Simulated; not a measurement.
The system is Zn2SeS.

```
CELL_PARAMETERS angstrom
3.90929 0.00000 0.00000
0.00000 3.90929 0.00000
0.00000 0.00000 5.52212
ATOMIC_POSITIONS crystal
Se 0.00000 0.00000 0.50000
Zn 0.00000 0.50000 0.23694
Zn 0.50000 0.00000 0.76306
S 0.50000 0.50000 0.00000
```

The cell comes from a database or a generator and needn't be the stable form of this composition.

```yaml
Program: an electronic-structure code
Task: relaxation of cell and atoms
Functional: PBEsol
Dispersion: D3(BJ)-ATM
Potentials_or_basis: built-in PAW
Cutoff: "420 eV (not typed: the program's choice for these potentials)"
k_mesh: 7 × 7 × 5
Occupations: fermi-dirac, width 0.05 eV
Spin: no spin polarisation
```

At the start: volume 21.10 Å³/atom.

Question: Where does the relaxation end?

Answer: It ends after 5 steps and the volume is 20.23 Å³/atom (-4.1 %); space group P-4m2 (No. 115, to 0.05 Å).

The path:
```tsv
step	energy change (eV)	largest force (eV/Å)	volume (Å³)
1	0.0000	0.0055	84.39
2	-0.0305	0.0568	81.98
3	-0.0345	0.0006	80.82
4	-0.0345	0.0001	80.90
5	-0.0333	0.0001	80.90
```

Final structure:
```
CELL_PARAMETERS angstrom
3.85387 0.00000 0.00000
0.00000 3.85387 0.00000
0.00000 0.00000 5.44714
ATOMIC_POSITIONS crystal
Se 0.00000 0.00000 0.50000
Zn 0.00000 0.50000 0.23644
Zn 0.50000 0.00000 0.76356
S 0.50000 0.50000 0.00000
```

Caveat: the plane-wave basis is chosen anew once the cell has moved, so the energies of steps on either side of that aren't comparable; the PAW data sets come from PBE, with cores solved anew for the run's functional, which leaves a small shift of forces and pressure.

The run behind this (4 atoms in its input) needed 6.6 s on 2 threads of AMD EPYC 9R45 (Zen 5), with a peak memory of 0.45 GiB. Launch command: `dft run input.yaml --threads 2 --pin off --max-ram 5632MiB --backend cpu --events-out ev --progress --plain --runs-dir out`. The host was shared, so the time is rough. The program was a development build.
